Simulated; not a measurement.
A point defect in AlP

Method: DFT PBE, scalar-relativistic, plane waves, PAW. Settings: 420 eV cutoff, 2×2×2 k-mesh, Gaussian smearing of 0.01 eV, collinear spin in charge 0 alone.

Host crystal, relaxed:

```
CELL_PARAMETERS angstrom
0.00000 2.75367 2.75367
2.75367 0.00000 2.75367
2.75367 2.75367 0.00000
ATOMIC_POSITIONS crystal
Al 0.00000 0.00000 0.00000
P 0.75000 0.75000 0.75000
```

Supercell of 32 atoms, rows in host cell vectors: 1 -3 1; -3 1 1; 1 1 -3. Atoms relax at the host's cell, keeping the symmetry that the supercell leaves at the site. The cell is small, so energies carry finite-size errors of tenths of an eV. The host's Kohn–Sham gap is 1.63 eV. Atoms are taken from and returned to the elements' standard states. Charged cells are corrected for image charges with the computed static dielectric tensor (mean 10.4) and aligned with the host's potential at far atoms (alignment terms reach 0.13 eV; the program doubts the alignment in some charges, where it is up to 0.13 eV). No band-filling term is added, and the Fermi level counts from the host's valence band top.

Starting moments were lost in some runs.

The defect is a foreign atom on an Al site at (0.000, 0.000, 0.000) of the host cell.

```json
{"charge": "+1", "E_f at the valence band top (eV)": "0.11", "over the neutral state (eV)": "-1.48", "moment (μB)": "0.00", "largest move (Å)": "0.08", "atoms near the site": "4 P at 2.31 Å"}
{"charge": "0", "E_f at the valence band top (eV)": "1.59", "over the neutral state (eV)": "0.00", "moment (μB)": "0.00", "largest move (Å)": "0.07", "atoms near the site": "4 P at 2.31 Å"}
{"charge": "-1", "E_f at the valence band top (eV)": "3.83", "over the neutral state (eV)": "2.24", "moment (μB)": "0.00", "largest move (Å)": "0.05", "atoms near the site": "4 P at 2.33 Å"}
```

Among the charges computed the stable one is +1 at the valence band top, changing to 0 at 1.48 eV. In charge -1 the extra carrier would gain by moving to a band edge of the host, so it isn't bound in the gap. In charge 0, -1 the cell has partly filled bands: a level of the defect may be part filled, the carrier may sit in the host's bands, or levels may cross between the k points, so transitions that involve it are doubtful.

**Question.** Which element is it? Judge by the nearest distance in charge 0 and covalent radii.
A. Si
B. Re
C. H
D. Ta
E. Be

**Answer.** A. The nearest neighbour is P at 2.31 Å, and the summed covalent radii with P are 2.03 Å for Be, 1.38 Å for H, 2.58 Å for Re, 2.18 Å for Si, 2.77 Å for Ta, so Si fits best. Bonds can miss such sums by a tenth of an ångström or more.

Cost: 4 runs of about 4.6 core-minutes in all, on Arm Neoverse V1 (shared hosts).